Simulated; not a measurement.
EuF2:

```
CELL_PARAMETERS angstrom
0.00000 2.89800 2.89800
2.89800 0.00000 2.89800
2.89800 2.89800 0.00000
ATOMIC_POSITIONS crystal
Eu 0.00000 0.00000 0.00000
F 0.75000 0.75000 0.75000
F 0.25000 0.25000 0.25000
```

Alike in all runs: program unnamed; functional PBEsol; potentials or basis built-in PAW; cutoff 420 eV (not typed: the program's choice for these potentials); k mesh 8 × 8 × 8; occupations fermi-dirac, width 0.05 eV.

Starts and where they ended:

| start | free energy over the lowest (meV/atom) | net moment (μB) | site or absolute moments (μB) | gap |
| --- | --- | --- | --- | --- |
| no spin polarisation | 2465.3 | - | - | none (metal or under the smearing width) |
| collinear spin, ferromagnetic start of up to 8.5 μB | 0.0 | 7.00 | Eu +6.71; F +0.00 | none (metal or under the smearing width) |
| collinear spin, random start of up to 2.19 μB | 0.0 | 7.00 | Eu +6.71; F +0.00 | none (metal or under the smearing width) |
| collinear spin, ferromagnetic start of up to 7 μB | 0.0 | 7.00 | Eu +6.71; F +0.00 | none (metal or under the smearing width) |

Allowing spin polarisation gains 2465 meV/atom. A still lower state may exist.

Caveats: without U or exact exchange the f levels are misplaced, which can close gaps and shift moments and volumes; spin-orbit coupling is left out, which moves the levels of the heavy elements (some runs); a cell with one magnetic atom can't hold antiferromagnetic order, which such compounds often take (some runs); an odd number of electrons without spin polarisation forces a metal (some runs); a magnetic or distorted state may lie lower (some runs).

Cost: 4 timed runs behind this (PBEsol single point; inputs of 3 atoms) took 1.2 to 3.8 s of wall time each, on 2 threads of Arm Neoverse V2. Launch command: `dft run input.yaml --threads 2 --pin off --max-ram 5632MiB --backend cpu --events-out ev --progress --plain --runs-dir out`. The hosts were shared with other jobs. The program was a development build.
